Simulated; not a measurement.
# TaN (Fm-3m): a series of runs, part 2 of 2

Earlier steps stand in the parts before.

### Step 3. Phonons, PBEsol

input.yaml reads:

```yaml
crystal:
  lattice:
    - [0.0, 2.211323, 2.211323]
    - [2.211323, 0.0, 2.211323]
    - [2.211323, 2.211323, 0.0]
  atoms:
    - { symbol: Ta, position: [0.5, 0.5, 0.5] }
    - { symbol: "N", position: [0.0, 0.0, 0.0] }
hamiltonian:
  xc: pbesol
  pseudopotentials: { kind: paw }
kpoints:
  mp_grid: { grid: [10, 10, 10] }
scf:
  occupations: { method: fermi_dirac, width: 0.05 }
phonons:
  method: dfpt
  qmesh: [2, 2, 2]
  temperatures: { t_max: 1000, t_step: 100 }
  qpath:
    path:
      - [[0.0, 0.0, 0.0], [0.5, 0.0, 0.5], [0.5, 0.25, 0.75], [0.375, 0.375, 0.75], [0.0, 0.0, 0.0], [0.5, 0.5, 0.5], [0.625, 0.25, 0.625], [0.5, 0.25, 0.75], [0.5, 0.5, 0.5], [0.375, 0.375, 0.75]]
      - [[0.625, 0.25, 0.625], [0.5, 0.0, 0.5]]
    npoints: 8
```

Potentials or basis: built-in PAW.

Started as:

```bash
$ dft run input.yaml --threads 2 --pin off --max-ram 5632MiB --backend cpu --events-out ev --progress --plain --runs-dir out
```

The program printed:

```text
Warning: RAYON_NUM_THREADS=2 ignored (pool sized by the plan → 2); use --threads N
Engine: dft, aarch64-unknown-linux-gnu
Pseudopotentials: kind: paw
Pseudopotential: Ta, paw, valence charge 13, recommended cutoff 420 eV (normal), Ta.paw
Pseudopotential: N, paw, valence charge 5, recommended cutoff 420 eV (normal), N.paw
Functional definition: PBEsol
  exchange = pbesol_x
  correlation = pbesol_c
Crystal: 2 atoms, lattice volume = 21.627 Å³
Basis set: ecut = 420 eV, 411 PW (Γ), exchange–correlation on 48×48×48 points (8 copies of the dense FFT grid, shifted against one another)
Bands: 13, of which v1, the nominal top of the filled ones, is band 9 counted from 1 (8 counted from 0)
Symmetry: 48 space group operations
k-points: 47 of 1000
Non-local potential: Ta, projectors of the file, l = 0: 3, l = 1: 2, l = 2: 2, l = 3: 1
Non-local potential: N, projectors of the file, l = 0: 2, l = 1: 2, l = 2: 1
PAW form: soft (Blöchl's): semilocal exchange-correlation on the pseudo side does not see the compensation charge
PAW frozen core: Ta, regenerated for the run's functional, and the local potential with it (the file was generated under x = pbe(κ = 0.804, μ = 0.2195149727645171), c = pbe(β = 0.06672455060314922))
PAW frozen core: N, regenerated for the run's functional, and the local potential with it (the file was generated under x = pbe(κ = 0.804, μ = 0.2195149727645171), c = pbe(β = 0.06672455060314922))
PAW one-centre angular grid: Ta, 590 points (default); XC on 64 Gauss nodes
PAW one-centre angular grid: N, 110 points (default); XC on 64 Gauss nodes
Initial density: superposition of atomic densities (neutral atoms: chi_scale 0, normalization atom), corrected by the library's trained network
Initial wavefunctions: pseudopotential atomic-orbital guess
Functional: x = pbesol(κ = 0.804, μ = 0.12345679012345678), c = pbesol(β = 0.046)
SCF iter   1: F=—  HF=-10187.060550 eV  |F-HF|=—  |Δ(HF+E_count)|=         —  Δρ=1.31e-2  dr2=3.78e-2  ethr=1.77e-3  ⟨swp⟩=6.0  Hψ=7290  notcnv=0  defer=6
automatic band count: the SCF goes on with 17 bands, as 13 were too few: the levels above may hold too much charge
preconditioner: auto → none  [metal: Δε(μ)=0.061 eV  Ē_g=15.257 eV  σ=0.050 eV  W_gap=0.29  n_scr=8 (ndim 8)  ℏωp=25.3 eV  f_vac=0.000  D(μ)=0.87/eV (n_scr^D=8)  sad-step TF]
SCF iter   2: F=—  HF=-10187.055133 eV  |F-HF|=—  |Δ(HF+E_count)|=   5.42e-3  Δρ=8.43e-3  dr2=1.71e-2  ethr=2.10e-4  ⟨swp⟩=1.1  Hψ=1181  notcnv=0  defer=31
SCF iter   3: F=—  HF=-10187.051067 eV  |F-HF|=—  |Δ(HF+E_count)|=   4.07e-3  Δρ=8.86e-4  dr2=1.52e-4  ethr=9.51e-5  ⟨swp⟩=2.3  Hψ=1085  notcnv=0  defer=31
SCF iter   4: F=—  HF=-10187.051007 eV  |F-HF|=—  |Δ(HF+E_count)|=   5.97e-5  Δρ=8.09e-5  dr2=1.55e-6  ethr=8.46e-7  ⟨swp⟩=2.4  Hψ=930  notcnv=0  defer=31
SCF iter   5: F=—  HF=-10187.051006 eV  |F-HF|=—  |Δ(HF+E_count)|=   1.05e-6  Δρ=1.62e-5  dr2=2.95e-8  ethr=8.62e-9  ⟨swp⟩=2.1  Hψ=1060  notcnv=0  defer=31
SCF iter   6: F=—  HF=-10187.051006 eV  |F-HF|=—  |Δ(HF+E_count)|=   2.78e-9  Δρ=2.23e-6  dr2=2.31e-10  ethr=1.64e-10  ⟨swp⟩=2.2  Hψ=1090  notcnv=0  defer=31
SCF iter   7: F=-10187.051006 eV  HF=-10187.051006 eV  |F-HF|=1.82e-12  |Δ(HF+E_count)|=  2.07e-10  Δρ=8.77e-8  dr2=5.11e-13  ethr=1.00e-12  ⟨swp⟩=9.4  Hψ=3617  notcnv=0
SCF 1 converged in 7 iterations: F = -10187.051006 eV  dr2 = 5.11e-13
Initial density: read from a saved state, or passed on in memory by an earlier SCF of this step, an earlier step, the calling program or the single point that the run made first
iter 1 solved again at ethr=5.43e-8 eV; its pass at ethr=3.10e-3 eV (dr2=9.77e-6 eV) is discarded
SCF iter   1: F=—  HF=-10187.051006 eV  |F-HF|=—  |Δ(HF+E_count)|=         —  Δρ=4.40e-7  dr2=2.51e-11  ethr=5.43e-8  ⟨swp⟩=3.1  Hψ=4913  notcnv=0
eigensolver tolerance schedule: the retry pair's looser diagonalisation over-reported the residual by 389226.86 of it (diagonalisation noise at an unbounded share of the residual, at the tolerance the schedule requests for it); recorded, not acted on — ethr = c·dr2/N_el stays at c = 1.0e-1
preconditioner: auto → none  [metal: Δε(μ)=0.093 eV  Ē_g=10.902 eV  σ=0.050 eV  W_gap=0.38  n_scr=8 (ndim 8)  ℏωp=25.3 eV  f_vac=0.000  D(μ)=0.73/eV (n_scr^D=8)]
SCF iter   2: F=—  HF=-10187.051006 eV  |F-HF|=—  |Δ(HF+E_count)|=   4.32e-7  Δρ=2.58e-7  dr2=1.11e-11  ethr=1.00e-12  ⟨swp⟩=3.4  Hψ=1363  notcnv=0
iter 3 did not close the SCF: its close was put off for the readings that it lacked (scf_convergence_deferred on its scf_iter line)
SCF iter   3: F=-10187.051006 eV  HF=-10187.051006 eV  |F-HF|=0.00e0  |Δ(HF+E_count)|=  5.46e-12  Δρ=1.51e-7  dr2=3.35e-12  ethr=1.00e-12  ⟨swp⟩=1.0  Hψ=611  notcnv=0
iter 4 did not close the SCF: its close was put off for the readings that it lacked (scf_convergence_deferred on its scf_iter line)
SCF iter   4: F=-10187.051006 eV  HF=-10187.051006 eV  |F-HF|=3.64e-12  |Δ(HF+E_count)|=  3.64e-12  Δρ=5.27e-8  dr2=3.39e-13  ethr=1.00e-12  ⟨swp⟩=1.0  Hψ=611  notcnv=0
iter 5 did not close the SCF: its close was put off for the readings that it lacked (scf_convergence_deferred on its scf_iter line)
SCF iter   5: F=-10187.051006 eV  HF=-10187.051006 eV  |F-HF|=3.64e-12  |Δ(HF+E_count)|=  3.64e-12  Δρ=5.36e-9  dr2=2.23e-15  ethr=1.00e-12  ⟨swp⟩=1.0  Hψ=611  notcnv=0
iter 6 did not close the SCF: its close was put off for the readings that it lacked (scf_convergence_deferred on its scf_iter line)
SCF iter   6: F=-10187.051006 eV  HF=-10187.051006 eV  |F-HF|=1.82e-12  |Δ(HF+E_count)|=  3.64e-12  Δρ=2.69e-9  dr2=1.15e-15  ethr=1.00e-12  ⟨swp⟩=1.0  Hψ=611  notcnv=0
SCF iter   7: F=-10187.051006 eV  HF=-10187.051006 eV  |F-HF|=1.82e-12  |Δ(HF+E_count)|=  1.82e-12  Δρ=1.06e-9  dr2=9.23e-17  ethr=1.00e-12  ⟨swp⟩=1.0  Hψ=1410  notcnv=0
SCF 2 converged in 7 iterations: F = -10187.051006 eV  dr2 = 9.23e-17
phonons: the bands overlap, so this run is a metal and interpolates without the dipole-dipole term. If the crystal is really an insulator or semiconductor, its LO-TO splitting is missing
NSCF: frozen V_eff on 47 k-points
NSCF: frozen V_eff on 102 k-points
DFPT response loops at q = (0, 0, 0) (fractional): preconditioner auto → Kerker (q_TF=auto, 2.646 Å⁻¹) (partly filled bands, converged f_vac=0.000); β = 1.00, the filter's whole step (`scf.mixing.beta` (0.50) is not read by the response loops under this deck's `scf.mixing.preconditioner`; to damp them name `kerker` or `kerker_dos`, under which they read `scf.mixing.beta`, and type it under 1.00, their step now; both keys bind the ground state too); Broyden in place of MSR1
NSCF: frozen V_eff on 564 k-points
DFPT response loops at q = (0, 0, -0.5) (fractional): mixed as the last ones told, above
NSCF: frozen V_eff on 342 k-points
DFPT response loops at q = (0, -0.5, -0.5) (fractional): mixed as the last ones told, above
SCF converged after 7 iterations
Free energy (F): -10187.051006 eV
Harris-Foulkes:  -10187.051006 eV  (|F-HF|=1.82e-12)
Internal energy: -10187.044981 eV  (E = F + TS)
E sigma→0 (E₀):  -10187.047993 eV
Entropy (-TS):   -0.006025 eV (-3.012 meV/atom)
Fermi energy:    21.163509 eV
--- Per-component energies (eV) ---
  E_band       = -53.129234
  E_kinetic    = 499.117224
  E_local      = -596.132009  (includes V_loc(G=0)·N_el)
  E_nonlocal   = 62.461381
  E_hartree    = 198.747954
  E_xc         = -277.661472
  E_vxc        = -281.386409  (∫ρ·V_xc dr)
  E_paw        = -8395.199836  (= ΣΔE_a)
  E_vpaw       = -134.685473  (= ΣTr[D̂ρ^β])
  E_aug_tail   = 0.000149  (compensation charges beyond the density's cutoff)
  E_ewald      = -1678.620117
  E_core_change = 0.241745  (= ΣΔE_core)
  E_smearing   = -0.006025  (= −TS)
  E_closure    = 0.000000  (closes the sum)
  Σ components = -10187.051006   (vs F -10187.051006, Δ=0.00e0)
--- Band table (eV; the first three rows and the last of 47) ---
  k-point 0: bands = ["-48.3060", "-14.5573", "-14.5573", "-14.5573", "2.4972", "17.4010", "17.4010", "17.4010", "19.0610", "19.0610", "19.0610", "21.1710", "21.1710", "22.5222", "30.2740", "44.9125", "44.9125"]
  k-point 1: bands = ["-48.3010", "-14.6401", "-14.5649", "-14.5649", "2.7296", "16.2939", "16.6586", "16.6586", "19.4146", "19.4146", "19.4863", "22.0786", "22.0786", "23.2283", "30.9850", "42.0290", "43.2429"]
  k-point 2: bands = ["-48.2879", "-14.8509", "-14.5847", "-14.5847", "3.3652", "14.4725", "15.4779", "15.4779", "20.0191", "20.2144", "20.2144", "23.9389", "23.9389", "24.6869", "32.6335", "38.8233", "40.1146"]
  k-point 46: bands = ["-48.2364", "-15.1050", "-14.9753", "-14.8486", "4.3244", "14.0097", "14.4005", "14.5247", "19.8557", "22.0507", "24.6242", "24.8689", "25.6827", "30.2693", "31.8839", "33.8556", "36.2507"]
--- Phonons (Γ-DFPT): 2 representative perturbations + reference (Σ response iterations 6) ---
  ASR residual: 2.058e-4 → 0.000e0 eV/Å²; symmetrization residual: 4.538e-7 eV/Å²
  ASR residual per site (eV/Å²): 2.06e-4 2.68e-5
  Γ frequencies (cm⁻¹): 0.00 0.00 0.00 366.12 366.12 366.12
--- Phonons (arbitrary-q DFPT): 3 irreducible q on the 2×2×2 mesh ---
  q = [0.0000, 0.0000, 0.0000] (star 1, of the zone-centre solve; hermiticity 1.42e-7, symmetrization 3.88e-13): -0.00 0.00 0.00 366.12 366.12 366.12
  q = [0.0000, 0.0000, -0.5000] (star 4, 2 solved perturbations on 282 of 1000 k-point pairs; hermiticity 4.02e-14, symmetrization 1.63e-13): 96.35 96.35 123.45 498.33 561.23 561.23
  q = [0.0000, -0.5000, -0.5000] (star 3, 4 solved perturbations in 546 linear systems a pass and spin channel, the states on 171 of 1000 k-point pairs; hermiticity 3.20e-8, symmetrization 2.74e-14): -270.47 -82.58 -82.58 393.02 421.09 421.09
  sum rule: each row above includes the acoustic sum rule's correction from the zone centre's row sums; it moved no ω² by more than (0.72 cm⁻¹)²
  mesh force constants: q→R imaginary residual 8.05e-17; ASR residual 2.058e-4 → 0.000e0 eV/Å²; symmetrization residual 7.105e-15 eV/Å²
  interpolated dispersion: 82 rows × 6 modes
  density of states and harmonic sums: on the 24×24×24 q-mesh, interpolated from the force constants of a 2×2×2 supercell (no non-analytic term)
  largest difference from the sums on the solved wave vectors: F 1.05e-1 eV, S 1.31e-4 and C_V 2.91e-5 eV/K
  zero-point energy: 0.096292 eV/cell   skipped modes (ω ≤ 0): 474, of them read as no rigid motion or as one in doubt: 471 (1.199e0 modes/cell left out, lowest -270.47 cm⁻¹)   left out of the sums: 2.00e-1 of the cell's modes: C_V's classical limit lies that fraction below 3 k_B per atom; for a crystal, a wire or a layer, F and S can be off by more, and a phonons.interpolated_qmesh denser along its periods is the remedy for the sampling
```

Wall time 25 s (2 threads of Arm Neoverse V1, shared host); peak memory 0.56 GiB.

What came out:

```
Free energy              : -10187.0510 eV
Band gap on the k mesh   : none (metal or under the smearing width)
Highest phonon frequency : 561 cm⁻¹
Most unstable mode       : 270i cm⁻¹
```

Phonon frequencies in cm⁻¹ (negative: imaginary):
```csv
q point,frequencies
"(0.000, 0.000, 0.000)",0 0 0 366 366 366
"(0.000, 0.000, -0.500)",96 96 123 498 561 561
"(0.000, -0.500, -0.500)",-270 -83 -83 393 421 421
```

Caveat: some modes are imaginary; the q mesh is small, so phonon branches between its points and thermal values are rough; the PAW data sets come from PBE, with cores solved anew for the run's functional, which leaves a small shift of forces and pressure.

### Step 4. Elastic constants, PBEsol

input.yaml reads:

```yaml
crystal:
  lattice:
    - [0.0, 2.211323, 2.211323]
    - [2.211323, 0.0, 2.211323]
    - [2.211323, 2.211323, 0.0]
  atoms:
    - { symbol: Ta, position: [0.5, 0.5, 0.5] }
    - { symbol: "N", position: [0.0, 0.0, 0.0] }
hamiltonian:
  xc: pbesol
  pseudopotentials: { kind: paw }
kpoints:
  mp_grid: { grid: [10, 10, 10] }
scf:
  occupations: { method: fermi_dirac, width: 0.05 }
output:
  forces: true
  stress: true
elastic:
  mode: relaxed_ion
  stencil: two_point
```

Started as:

```bash
$ dft run input.yaml --threads 2 --pin off --max-ram 5632MiB --backend cpu --events-out ev --progress --plain --runs-dir out
```

It took 6.7 s on 2 threads of Arm Neoverse V1, shared host; peak memory 0.36 GiB.

The run converged. Its results:

| Quantity | Value |
| --- | --- |
| Free energy | -10187.0510 eV |
| Pressure | -10.7 GPa |
| Band gap on the k mesh | none (metal or under the smearing width) |
| Elastic constants C11, C12, C44 | 597, 164, 101 GPa |
| Voigt bulk modulus | 308 GPa |

Levels at points of the mesh, in eV from the Fermi level:
| k point | band 5 | band 6 | band 7 | band 8 | band 9 | band 10 | band 11 | band 12 | band 13 | band 14 |
| --- | --- | --- | --- | --- | --- | --- | --- | --- | --- | --- |
| (0.00, 0.00, 0.00) | -18.67 | -3.76 | -3.76 | -3.76 | -2.10 | -2.10 | -2.10 | 0.01 | 0.01 | 1.36 |
| (0.00, 0.00, -0.50) | -15.71 | -10.28 | -7.49 | -7.49 | 1.83 | 1.83 | 1.93 | 3.69 | 7.35 | 7.35 |
| (0.00, -0.50, -0.50) | -17.42 | -6.62 | -5.40 | -4.59 | -4.59 | 2.02 | 3.45 | 3.45 | 4.36 | 6.54 |

Elastic tensor in Voigt notation (GPa, in the Cartesian axes of the cell as first typed):
```
597 164 164   0   0   0
164 597 164   0   0   0
164 164 597   0   0   0
  0   0   0 101   0   0
  0   0   0   0 101   0
  0   0   0   0   0 101
```

Caveat: the cell is more than 3 GPa from zero pressure, which shifts response properties; elastic constants of metals need much finer meshes, so these are rough; the pressure holds a Pulay correction of +0.5 GPa for the finite cutoff; the PAW data sets come from PBE, with cores solved anew for the run's functional, which leaves a small shift of forces and pressure. Spin-orbit coupling is left out, which matters for the levels of Ta.

### Step 5. Density of states, PBEsol

Changes to input.yaml since step 4:

```diff
@@ -15,2 +15,3 @@
   occupations: { method: fermi_dirac, width: 0.05 }
+  n_extra_bands: 6
 output:
@@ -18,4 +19,7 @@
   stress: true
-elastic:
-  mode: relaxed_ion
-  stencil: two_point
+  eigenvalues: true
+  dos: { projected: false, de: 0.05, nscf_kmesh: { grid: [15, 15, 15] } }
+  write_density: true
+  write_potential: true
+  elf: true
+  volumetric_format: npy
```

Started as:

```bash
$ dft run input.yaml --threads 2 --pin off --max-ram 5632MiB --backend cpu --events-out ev --progress --plain --runs-dir out
```

It took 1.5 s on 2 threads of Arm Neoverse V1, shared host; peak memory 0.29 GiB.

The run converged. Its results:

```
Free energy                          : -10187.0510 eV
Pressure                             : -10.7 GPa
Band gap on the k mesh               : none (metal or under the smearing width)
Density of states at the Fermi level : 0.71 states/eV per cell
```

Levels at points of the mesh, in eV from the Fermi level:
```tsv
k point	band 6	band 7	band 8	band 9	band 10	band 11	band 12	band 13
(0.00, 0.00, 0.00)	-3.76	-3.76	-3.76	-2.10	-2.10	-2.10	0.01	0.01
(0.00, 0.00, -0.50)	-10.28	-7.49	-7.49	1.83	1.83	1.93	3.69	7.35
(0.00, -0.50, -0.50)	-6.62	-5.40	-4.59	-4.59	2.02	3.45	3.45	4.36
```

States per cell in windows of 1 eV (zero at the Fermi level; states under -8 eV left out):
| from (eV) | total |
| --- | --- |
| -8.0 | 1.20 |
| -7.0 | 2.49 |
| -6.0 | 0.83 |
| -5.0 | 0.21 |
| -4.0 | 0.22 |
| -3.0 | 0.40 |
| -2.0 | 0.60 |
| -1.0 | 0.76 |
| 0.0 | 0.96 |
| 1.0 | 1.75 |
| 2.0 | 1.70 |
| 3.0 | 1.29 |
| 4.0 | 1.32 |
| 5.0 | 0.71 |
| 6.0 | 0.67 |
| 7.0 | 0.82 |

Caveat: the pressure holds a Pulay correction of +0.5 GPa for the finite cutoff; the PAW data sets come from PBE, with cores solved anew for the run's functional, which leaves a small shift of forces and pressure.

### Step 6. Summary

```tsv
task	spin	points for each segment of the path	q mesh	atoms under strain	gap on the mesh (eV)	pressure (GPa)
band structure	SOC, no magnetisation	14	-	-	none	-10.8
phonons	off	8	2 × 2 × 2	-	none	-
elastic constants	off	-	-	relaxed	none	-10.7
density of states	off	-	-	-	none	-10.7
```

Alike in all rows: level PBEsol; potentials or basis built-in PAW; cell as given; k mesh 10 × 10 × 10; cutoff (eV) 420; smearing fermi-dirac 0.05 eV.

Every run on the cell as given and a fine mesh finds a metal.

Caveats: the PAW data sets come from PBE, with cores solved anew for the run's functional, which leaves a small shift of forces and pressure; some modes are imaginary (some runs); the cell is more than 3 GPa from zero pressure, which shifts response properties (some runs); elastic constants of metals need much finer meshes, so these are rough (some runs).

Absolute energies hang on the potentials; compare differences alone.
